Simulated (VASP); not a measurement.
# KF: how does this run end? (G0W0 on PBEsol)

KF, Fm-3m (no. 225), 2 atoms in the cell. PBEsol, GW; PAW potentials K_sv_GW, F_GW (PBE set).

INCAR.step1:
```
ALGO     = Normal         # electronic algorithm
EDIFF    = 1E-8           # SCF threshold, eV
ENCUT    = 600            # plane-wave cutoff, eV
GGA      = PS             # functional
ISMEAR   = 0              # smearing method
LASPH    = True           # aspherical terms in the spheres
LCHARG   = False          # write CHGCAR
LREAL    = False          # projectors in reciprocal space
LWAVE    = True           # write WAVECAR
NELM     = 150            # most SCF steps
PREC     = Accurate       # precision mode
SIGMA    = 0.05           # smearing width, eV
```

INCAR.step2, as INCAR.step1 but for:
```
- ALGO = Normal
- NELM = 150
+ ALGO = Exact
+ ISTART = 1
+ LOPTICS = True
+ NBANDS = 136
+ NELM = 1
```

INCAR.step3:
```
ALGO     = EVGW0          # electronic algorithm
CSHIFT   = 0.001        
ENCUT    = 600            # plane-wave cutoff, eV
ENCUTGW  = 100            # cutoff of the response function
GGA      = PS             # functional
ISMEAR   = 0              # smearing method
ISTART   = 1            
LASPH    = True           # aspherical terms in the spheres
LCHARG   = False          # write CHGCAR
LREAL    = False          # projectors in reciprocal space
LWAVE    = False          # write WAVECAR
NBANDS   = 136            # bands
NBANDSGW = 12           
NELMGW   = 1            
NOMEGA   = 96             # frequency points
OMEGAMAX = 20           
PREC     = Accurate       # precision mode
PRECFOCK = Normal       
SIGMA    = 0.05           # smearing width, eV
```

KPOINTS:
```
k-points
0
Gamma
  4 4 4
```

POSCAR:
```
KF
1.0
    0.0000000000      2.6718500000      2.6718500000
    2.6718500000      0.0000000000      2.6718500000
    2.6718500000      2.6718500000      0.0000000000
K F
1 1
Direct
    0.0000000000      0.0000000000      0.0000000000
    0.5000000000      0.5000000000      0.5000000000
```

Commands (each step's output is kept before the next begins):
```
cat potpaw_PBE.64/K_sv_GW/POTCAR potpaw_PBE.64/F_GW/POTCAR > POTCAR
cp INCAR.step1 INCAR
mpirun -np 4 vasp_std > vasp.out
cp INCAR.step2 INCAR
mpirun -np 4 vasp_std > vasp.out
cp INCAR.step3 INCAR
mpirun -np 4 vasp_std > vasp.out
```

## Answer

The run ends normally, but its results are wrong: correction of the gap between the band edges on the mesh 3.37 in place of 3.60 eV; quasiparticle gap at the zone centre 9.43 in place of 9.64 eV.

Cause: complex shift below the frequency spacing.

Changes that mend it:
```
(step 3)
- CSHIFT = 0.001
```

The working inputs serve as the yardstick here. Their own meshes and cutoffs needn't be converged.

Run times: 3 timed runs behind this (inputs of 2 atoms) needed 2.3 min to 2.1 h of wall time each, on 4 MPI ranks of Intel Xeon Platinum 8259CL (Skylake/Cascade Lake). Among them: PBEsol relaxation, 2.1 h. The hosts were shared with other jobs, which can slow a run.
